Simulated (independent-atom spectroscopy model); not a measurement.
K₄P₃: electron backscattering and penetration

Material: K₄P₃, density 1.981 g/cm³ (from a cell in the Crystallography Open Database). Simulated by single-scattering Monte Carlo in a thick homogeneous target (6000 tracks per energy, so values carry statistical noise): Dirac partial-wave elastic cross sections of free atoms and continuous slowing down by the Joy-Luo formula, without straggling or secondary electrons. Tracks are followed down to 3 % of the beam energy or 100 eV, whichever is larger.

Beam tilt 60° from the normal.

```
beam (keV)  backscatter coefficient  mean exit energy / beam energy  depth holding 99 % of tracks (nm)  median deposition depth (nm)  radius holding 90 % of exits (nm)
         3                     0.42                            0.72                                170                            43                                120
        15                     0.42                            0.74                               2400                           660                               1700
        50                     0.42                            0.74                              19000                          5300                              14000
```

Run: 1.7 s of CPU time on 1 thread of Intel(R) Xeon(R) Processor @ 2.60GHz (shared host), peak memory 0.87 GiB.
